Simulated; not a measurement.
**What a change of settings does to a run on ThN**

The geometry is COD entry 1537719, unchecked; take it as a test cell. The listed cell was then made from it by scaling, straining or moving an atom.

First run: DFT, PBE, PAW with the program's default frozen-core files, scalar-relativistic.

Command: `dft run input.yaml --threads 1 --pin off --max-ram 2048MiB --backend cpu --events-out ev --progress --plain --runs-dir out` The run took about 4.5 s on 1 thread of a shared machine.

```yaml
crystal:
  lattice:
    - [0.0, 2.6058459866, 2.6058459866]
    - [2.6058459866, 0.0, 2.6058459866]
    - [2.6058459866, 2.6058459866, 0.0]
  atoms:
    - { symbol: Th, position: [0.0, 0.0, 0.0] }
    - { symbol: "N", position: [0.5, 0.5, 0.5] }
kpoints:
  mp_grid: { grid: [8, 8, 8] }
scf:
  occupations: { method: fermi_dirac, width: 0.02 }
hamiltonian:
  xc: pbe
  pseudopotentials: { kind: paw }
output:
  forces: true
  stress: true
  efg: { contact_densities: true }
relax:
  f_tol: 0.005
  max_steps: 80
  cell: {}
```

Result: converged; relaxed volume 17.314 Å³/atom; 30 SCF iterations in all.

No spin–orbit coupling, which matters for the heavy atoms here.

A second input differs as follows:

```diff
@@ -11,4 +11,5 @@
 scf:
   occupations: { method: fermi_dirac, width: 0.02 }
+  max_iter: 100
 hamiltonian:
   xc: pbe
@@ -21,4 +22,5 @@
   f_tol: 0.005
   max_steps: 80
-  cell: {}
+magnetization:
+  spin_polarized: "yes please"
```

**Question.** What is wrong with it, and what does the program do?

**Answer.** The fault is a value of the wrong type. The run refused before any iteration. The log ends:
```
Error: YAML parse error: error: line 25 column 19: invalid boolean (strict mode expects true/false)
  --> <input>:25:19
   |
23 |   max_steps: 80
24 | magnetization:
25 |   spin_polarized: "yes please"
   |                   ^ invalid boolean (strict mode expects true/false)
```
